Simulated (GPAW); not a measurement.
Crystal: NdN.

```
Nd N
1.0
     0.00000    2.56600    2.56600
     2.56600    0.00000    2.56600
     2.56600    2.56600    0.00000
Nd N
1 1
Direct
  0.50000 0.50000 0.50000
  0.00000 0.00000 0.00000
```

| Item | Value |
| --- | --- |
| Program | GPAW 26.7.0 |
| Task | relaxation of cell and atoms |
| Functional | PBE |
| Dispersion | D3(op) |
| Potentials or basis | GPAW PAW data sets (gpaw-data 1.2.1) |
| Cutoff | 800 eV |
| Basis | pw |
| k mesh | 8 × 8 × 8 |
| Occupations | fermi-dirac, width 0.05 eV |
| Spin | collinear spin, ferromagnetic start |
| Starting moments | [3.0, 0.0] μB |

At the start: pressure -7.6 GPa; volume 16.90 Å³/atom.

Task: Where does the relaxation end?

Result: Over 4 steps the energy falls by 27.0 meV/atom and the volume is 15.81 Å³/atom (-6.4 %); space group Fm-3m (No. 225, to 0.05 Å); moment 2.99 μB per cell.

Step by step:
```
step  energy change (eV)  largest force (eV/Å)  pressure (GPa)  volume (Å³)
   1              0.0000                0.0000           -7.63        33.79
   2             -0.0241                0.0000           -5.87        33.21
   3             -0.0538                0.0000            0.55        31.49
   4             -0.0541                0.0000           -0.04        31.62
```

Final structure:
```
Nd N
1.0
     0.00000    2.50993    2.50993
     2.50993    0.00000    2.50993
     2.50993    2.50993    0.00000
Nd N
1 1
Direct
  0.50000 0.50000 0.50000
  0.00000 0.00000 0.00000
```

Caveat: one-centre terms of the f shell are cut off; the magnetic or orbital state may not be the lowest; each step starts from the last one's moments, so a moment once lost doesn't come back; the real-space grid changes only in steps as the cell moves; without U or exact exchange the f levels are misplaced, which can close gaps and shift moments and volumes; pairwise dispersion overbinds metals, which lowers pressure and volume.

The GPAW run behind this (2 atoms in its input) took 3.1 min of wall time on one thread of Arm Neoverse V2. The host was shared, so the time is rough.
